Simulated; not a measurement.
Levels of theory for ZrS3 (P2_1/m)

All numbers come from a plane-wave code. The values are computed, non-magnetic, and not measurements.

The cell is ZrS3 (P2_1/m) from a database structure; cell and atoms were relaxed with r2SCAN+rVV10. The symmetry is P2_1/m (No. 11, monoclinic); conventional cell a = 5.152 Å, b = 3.638 Å, c = 9.009 Å, β = 97.4°, 20.93 Å³ an atom. Zr is surrounded by 8 S at 2.61–2.73 Å; S is surrounded by 1 S at 2.07 Å and 2 Zr at 2.62 Å; S is surrounded by 4 Zr at 2.61–2.73 Å; S is surrounded by 1 S at 2.07 Å and 2 Zr at 2.61 Å.

```cif
data_structure
_symmetry_space_group_name_H-M 'P2_1/m'
_symmetry_Int_Tables_number 11
_cell_length_a 5.1519
_cell_length_b 3.6379
_cell_length_c 9.0094
_cell_angle_alpha 90.000
_cell_angle_beta 97.404
_cell_angle_gamma 90.000
_cell_volume 167.45
loop_
_atom_site_label
_atom_site_type_symbol
_atom_site_symmetry_multiplicity
_atom_site_Wyckoff_symbol
_atom_site_fract_x
_atom_site_fract_y
_atom_site_fract_z
_atom_site_occupancy
Zr1 Zr 2 e 0.28473 0.75000 0.65460 1
S1 S 2 e 0.87367 0.75000 0.16840 1
S2 S 2 e 0.23743 0.25000 0.44551 1
S3 S 2 e 0.52720 0.25000 0.82840 1
```

On this one geometry the levels give:
```
   level  k mesh  gap (eV)      kind                   edges  least direct gap (eV)
     LDA   6×8×4      0.97  indirect  (0.214, 0, -0.044) → B                   1.08
 PBE+SOC   6×8×4      1.11  indirect  (0.214, 0, -0.044) → B                   1.19
  r2SCAN   6×8×4      1.46  indirect  (0.214, 0, -0.044) → B                   1.55
   HSE06   4×4×2      1.99  indirect  (0.214, 0, -0.044) → B                   2.06
DDH-PBE0   4×4×2      1.93  indirect  (0.214, 0, -0.044) → B                   2.00
    PBE0   4×4×2      2.71  indirect  (0.214, 0, -0.044) → B                   2.77
 r2SCAN0   4×4×2      2.95  indirect  (0.214, 0, -0.044) → B                   3.02
```
PBE+SOC: smearing of 0.02 eV; the others have fixed occupations.
Wave cutoffs: 420 eV, 500 eV (r2SCAN, r2SCAN0).
Points off the special ones are mesh points or PBE's searched band edges, reused at the other levels. PBE's own run along the path (1.11 eV) came before the search for the edges and missed one, so it isn't listed.

HSE06 gives an indirect gap of 1.99 eV, from k = (0.214, 0, -0.044) to B; the least direct gap is 2.06 eV at B.

All these functionals give a gap of the same kind, indirect.

r2SCAN (ground state on 4×6×2): The electronic dielectric tensor ε∞ is a tensor with principal values 5.38, 7.20, 8.31. Born charges, averaged over directions: Zr +3.55, S -1.91 to -0.79 e. PBE (ground state on 4×6×2): The electronic dielectric tensor ε∞ is a tensor with principal values 5.74, 7.82, 9.28. Born charges, averaged over directions: Zr +3.45, S -1.87 to -0.76 e.

Only the levels marked +SOC include spin-orbit coupling.

Coordinates of k points refer to the reciprocal vectors of the primitive cell of the runs.

The meshes of the hybrids are coarse, so their gaps aren't converged to the digits shown.

Timing: 12 timed runs behind this (inputs of 8 atoms) took 11 s to 4.8 min of wall time each (median 79 s), on 2 threads of AMD EPYC 7R13 (Zen 3), plus one NVIDIA H100 GPU for 5 of the runs. Among them: LDA single point, 11 s on 2 threads; PBE band structure, 16 s on 2 threads; r2SCAN single point, 21 s on 2 threads; HSE06 single point, 91 s on one NVIDIA H100 GPU, with 2 threads; r2SCAN+rVV10 relaxation, 1.9 min on 2 threads; r2SCAN0 single point, 2.4 min on one NVIDIA H100 GPU, with 2 threads. Launch command of the longest: `dft run input.yaml --threads 2 --pin off --max-ram 29491MiB --backend cpu --events-out ev --progress --plain --runs-dir out`. This isn't a like-for-like benchmark. The hosts were shared, and the program was a development build.
